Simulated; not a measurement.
# ScIr: a fit and a missing row

ScIr, Pm-3m, a = 3.212 Å. The structure is a COD entry; whether it is the stable form wasn't checked. The program: r2SCAN, PAW, 500 eV, Γ-centred 14×14×14 mesh on 2 atoms, Gaussian smearing 0.10 eV; no spin polarisation. Symmetry fixes shape and atoms, so the cell is only scaled; pressure is positive in compression.

| V (Å³/atom) | P (GPa) |
| --- | --- |
| 15.575 | 12.75 |
| 16.072 | 5.86 |
| 16.569 | -0.01 |
| 17.066 | -5.01 |
| 17.564 | ? |

Q: Take V0 = 16.569 Å³/atom, count pressures from its P0 = -0.01 GPa, fit the third-order Birch–Murnaghan form to the other rows, and predict the missing pressure.

A: With the Eulerian strain f = ½[(V0/V)^(2/3) − 1] and y = (P − P0)/[3f(1 + 2f)^(5/2)], the form is the line y = B0 + 1.5 B0 (B0′ − 4) f. Rows (f, y): 0.02105, 182.3; 0.01026, 181.3; -0.00976, 179.4. Means f = 0.007183, y = 181.00; Σ(Δf)² = 0.0004888, ΣΔfΔy = 0.04606; the slope is their ratio. y = 180.3 + 94.22 f GPa, so B0 = 180.3 GPa and B0′ = 4 + 2 × (94.22)/(3 × 180.3) = 4.35. At V = 17.564, f = -0.01907, y = 178.50 and P = -9.28 GPa. The run gave -9.25 GPa, so the fit is 0.03 GPa too low, a small miss on the scale of the series. The form still works here, 33 % of the fitted range beyond its end.

Spin–orbit coupling is left out, which can shift energies with elements as heavy as these.

Wall times with 2 atoms in the input, where recorded: r2SCAN single point (4 runs), 4.1 to 5.8 s each; r2SCAN cell relaxation, 22 s. They ran on one thread of Intel Xeon 6975P-C (Granite Rapids). Launch command: `dft run input.yaml --threads 1 --pin off --max-ram 2560MiB --backend cpu --events-out ev --progress --plain --runs-dir out`. Each time covers all that its run computed. The hosts were shared, and the program was a development build.
